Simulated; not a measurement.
InSb: a film clamped to a substrate

The calculation used DFT PBE, scalar-relativistic, plane waves, PAW. Settings: plane waves to 420 eV, k-mesh 20×10×20 (Γ-centred), Gaussian smearing 0.15 eV. Spin–orbit coupling is left out, which matters for the heavy elements here. No spin polarisation. Energies are free energies at this smearing, counted from the undisturbed cell; pressure is positive in compression.

The undisturbed cell (relaxed at this level; this form isn't the usual structure):

```
In Sb
1.0
     3.09102    0.00000    0.00000
     0.00000    6.23383    0.00000
     0.00000    0.00000    3.09075
In Sb
1 1
Direct
  0.00000 0.00000 0.12457
  0.00000 0.50000 0.12543
```

The cell (2 atoms, V0 = 59.56 Å³) is strained by p along both x and y and by q along z, fractional coordinates fixed. τp = (1/V0) ∂E/∂p = (σxx + σyy)(1 + p)(1 + q) and τq = (1/V0) ∂E/∂q = σzz(1 + p)², with tension positive.

```csv
p,q,ΔE (meV/atom),τp (GPa),τq (GPa)
0.000,0.000,0.00,-0.18,0.16
-0.050,0.000,61.13,-14.49,-1.95
0.050,0.000,42.92,8.59,1.10
0.000,-0.050,28.39,-1.30,-7.08
0.000,0.050,19.18,1.65,3.64
```

Task: Get the second derivatives of the energy density.

Result: Central differences give A = ∂τp/∂p = 231 GPa (C11 + C22 + 2 C12), C = ∂τq/∂q = 107 GPa (C33) and the cross term B = ∂τq/∂p = 30 GPa (C13 + C23); ∂τp/∂q = 29.4 GPa must equal B, and any difference shows higher-order terms. Steps this large leave an error of some per cent of A or C in all of these, which can swamp a small B. The ions are clamped.

Task: A film of this crystal grows with z along the normal on a substrate that imposes p. How does its thickness respond, and what does the misfit cost?

Result: Count p and q from the stress-free cell. A free surface needs τq = 0, so q = −(B/C) p = -0.28 p. The energy density left is (A − B²/C) p²/2 = M p², with the biaxial modulus M = 111 GPa; a misfit of 1 % costs 2.06 meV/atom, against 2.14 meV/atom if the thickness were held.

At p = 0.050 the energies along q are 61.2 (q = -0.050), 42.9 (q = 0.000), 73.3 (q = 0.050) meV/atom.

Task: Does the linear rule hold at this misfit?

Result: A parabola through the lowest point and its neighbours has its minimum at q = -0.006, 42.5 meV/atom. With the stress left in the starting cell, τp0 and τq0, linear elasticity gives q = −(τq0 + Bp)/C = -0.016 and E = V0(τp0 p + τq0 q + Ap²/2 + Bpq + Cq²/2)/N = 49.5 meV/atom. The energies differ by more than a tenth, so the quadratic law fails here: the gap holds the anharmonic part, with some error from the wide steps. Cubic terms also shift the vertex of so wide a parabola.

In a metal these slopes depend on the k mesh and the smearing.

Cost: 11 runs of about 18 core-minutes in all, on Intel Xeon Processor @ 2.70GHz (shared hosts).

The film resists in-plane strain while thinning only modestly, because the coupling between in-plane and normal strain is weak compared with the stiffness along z. The cell explains this: the atoms form a nearly simple-cubic array with neighbours along the axes, so stretching x and y leaves the contacts along z unchanged to first order. In a tetrahedral network, bond bending would link these directions more strongly. Both atoms sit almost exactly at inversion centres, so these axial strains should drive very little internal displacement.

Compression costs more than equal extension in both modes, 61.13 against 42.92 meV/atom in-plane, as expected when short-range repulsion steepens and stretched bonds soften. The same softening probably explains why the harmonic estimate for the stretched film, 49.5 meV/atom, lies above the fitted 42.5 meV/atom. The modulus therefore suits small misfits, and its use at large ones would overstate the cost of tension. Positive stiffness in these two modes doesn't establish stability against shear, the natural route out of a simple-cubic-like arrangement.
